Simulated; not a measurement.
The system is TiAs.

```
CELL_PARAMETERS angstrom
3.68019 0.00000 0.00000
-1.84009 3.18714 0.00000
0.00000 0.00000 6.02367
ATOMIC_POSITIONS crystal
As 0.33333 0.66667 0.25000
As 0.66667 0.33333 0.75000
Ti 0.00000 0.00000 0.00000
Ti 0.00000 0.00000 0.50000
```

The cell is a database's computed one.

* Program: an electronic-structure code
* Task: relaxation of cell and atoms
* Functional: revPBE
* Dispersion: D4
* Potentials or basis: built-in PAW
* Cutoff: 420 eV (not typed: the program's choice for these potentials)
* k mesh: 8 × 8 × 5
* Occupations: fermi-dirac, width 0.05 eV
* Spin: no spin polarisation

At the start: volume 17.66 Å³/atom.

**Question.** How do energy, volume and symmetry change on relaxing?

**Answer.** It ends after 5 steps and the volume is 17.23 Å³/atom (-2.4 %); space group P6_3/mmc (No. 194, to 0.05 Å).

The path:
```csv
step,energy change (eV),largest force (eV/Å),volume (Å³)
1,0.0000,0.0000,70.65
2,-0.0225,0.0000,68.67
3,-0.0237,0.0000,68.98
4,-0.0238,0.0000,68.93
5,-0.0235,0.0000,68.93
```

Final structure:
```xyz
4
Lattice="3.6042 0.0000 0.0000 -1.8021 3.1213 0.0000 0.0000 0.0000 6.1272" Properties=species:S:1:pos:R:3 pbc="T T T"
As    0.0000    2.0809    1.5318
As    1.8021    1.0404    4.5954
Ti    0.0000    0.0000    0.0000
Ti    0.0000    0.0000    3.0636
```

Caveat: the plane-wave basis is chosen anew once the cell has moved, so the energies of steps on either side of that aren't comparable; pairwise dispersion overbinds metals, which lowers pressure and volume; the PAW data sets come from PBE, with cores solved anew for the run's functional, which leaves a small shift of forces and pressure.

Time and hardware: a run of the revPBE+D4 cell relaxation behind this (4 atoms in its input) needed 15 s of wall time on one thread of Intel Xeon at 2.3 GHz, with a peak memory of 0.41 GiB. Launch command: `dft run input.yaml --threads 1 --pin off --max-ram 3584MiB --backend cpu --events-out ev --progress --plain --runs-dir out`. The host was shared with other jobs. The program was a development build.
